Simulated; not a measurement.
# HgSe: equation of state

The task here is to estimate one member of a computed series from the others.

Program: an electronic-structure code. Level of theory: DFT PBEsol, scalar-relativistic. These are calculated values, not measurements.

### The system as given

The structure is cubic, space group F-43m (No. 216). Conventional cell: a = 6.072 Å, b = 6.072 Å, c = 6.072 Å, α = 90.00°, β = 90.00°, γ = 90.00°. Hg (site symmetry -43m) has 4 Se at 2.63 Å as nearest neighbours. Se (site symmetry -43m) has 4 Hg at 2.63 Å as nearest neighbours.

Structure file:

```cif
data_structure
_symmetry_space_group_name_H-M 'F-43m'
_symmetry_Int_Tables_number 216
_cell_length_a 6.0720
_cell_length_b 6.0720
_cell_length_c 6.0720
_cell_angle_alpha 90.000
_cell_angle_beta 90.000
_cell_angle_gamma 90.000
_cell_volume 223.87
loop_
_atom_site_label
_atom_site_type_symbol
_atom_site_symmetry_multiplicity
_atom_site_Wyckoff_symbol
_atom_site_fract_x
_atom_site_fract_y
_atom_site_fract_z
_atom_site_occupancy
Hg1 Hg 4 a 0.00000 0.00000 0.00000 1
Se1 Se 4 c 0.25000 0.25000 0.25000 1
```

The file gives the conventional cell by its symmetry; the runs use the cell typed in the input.

Atoms are numbered in the order of the input: Hg1, Se2.

The first run:

Contents of input.yaml:

```yaml
crystal:
  lattice:
    - [0.0, 2.9949679431, 2.9949679431]
    - [2.9949679431, 0.0, 2.9949679431]
    - [2.9949679431, 2.9949679431, 0.0]
  atoms:
    - { symbol: Hg, position: [0.0, 0.0, 0.0] }
    - { symbol: Se, position: [0.75, 0.75, 0.75] }
kpoints:
  mp_grid: { grid: [8, 8, 8] }
  band_path:
    path:
      - [0.0, 0.0, 0.0]
      - [-0.5, -0.5, 0.0]
      - [-0.375, -0.375, 0.25]
      - [-0.375, 0.0, 0.375]
      - [0.0, 0.0, 0.0]
      - [0.0, 0.0, 0.5]
      - [-0.5, -0.25, 0.25]
      - [-0.5, -0.5, 0.0]
    npoints: 5
scf:
  occupations: { method: fermi_dirac, width: 0.01 }
hamiltonian:
  xc: pbesol
  pseudopotentials: { kind: all_electron, lapw: { basis_error: 0.0005 } }
output:
  forces: true
  stress: true
  eigenvalues: true
```

The run is started by

```sh
> dft run input.yaml --threads 1 --pin off --max-ram 3072MiB --backend cpu --events-out ev --progress --plain --runs-dir out
```

Steps of the session up to this table: Volume × 0.96, LAPW; Volume × 0.96, PAW; Volume × 0.96, crystal datasets; Volume × 0.99, LAPW; Volume × 0.99, PAW; Volume × 0.99, crystal datasets; Volume × 1.02, LAPW; Volume × 1.02, PAW; Volume × 1.02, crystal datasets; Volume × 1.06, LAPW; Volume × 1.06, PAW; Volume × 1.06, crystal datasets.

One table of the session follows, with a row left open; its other results are not shown here.

It belongs to the step «The equation of state». 

| method | volume (Å³/atom) | pressure (GPa) |
| --- | --- | --- |
| LAPW | 26.864 | 4.39 |
| LAPW | 27.704 | 2.31 |
| LAPW | 28.543 | 0.56 |
| LAPW | 29.663 | -1.34 |
| PAW | 26.864 | 4.37 |
| PAW | 27.704 | ? |
| PAW | 28.543 | 0.55 |
| PAW | 29.663 | -1.35 |
| crystal datasets | 26.864 | 4.39 |
| crystal datasets | 27.704 | 2.31 |
| crystal datasets | 28.543 | 0.56 |
| crystal datasets | 29.663 | -1.34 |

Estimate the missing values for PAW, 27.704.

The run gave: pressure (GPa): 2.29. In the column «pressure (GPa)» it lies between crystal datasets, 28.543 (0.56) and LAPW, 27.704 (2.31).

To keep in mind: Warnings in the runs' records: gradients without spin orbit, crystal datasets made.

Cost: 12 timed runs behind this (inputs of 2 atoms) took 5 to 35 s of wall time each (median 7.3 s), on one thread of Arm Neoverse V1. The hosts were shared with other jobs. The program was a development build.
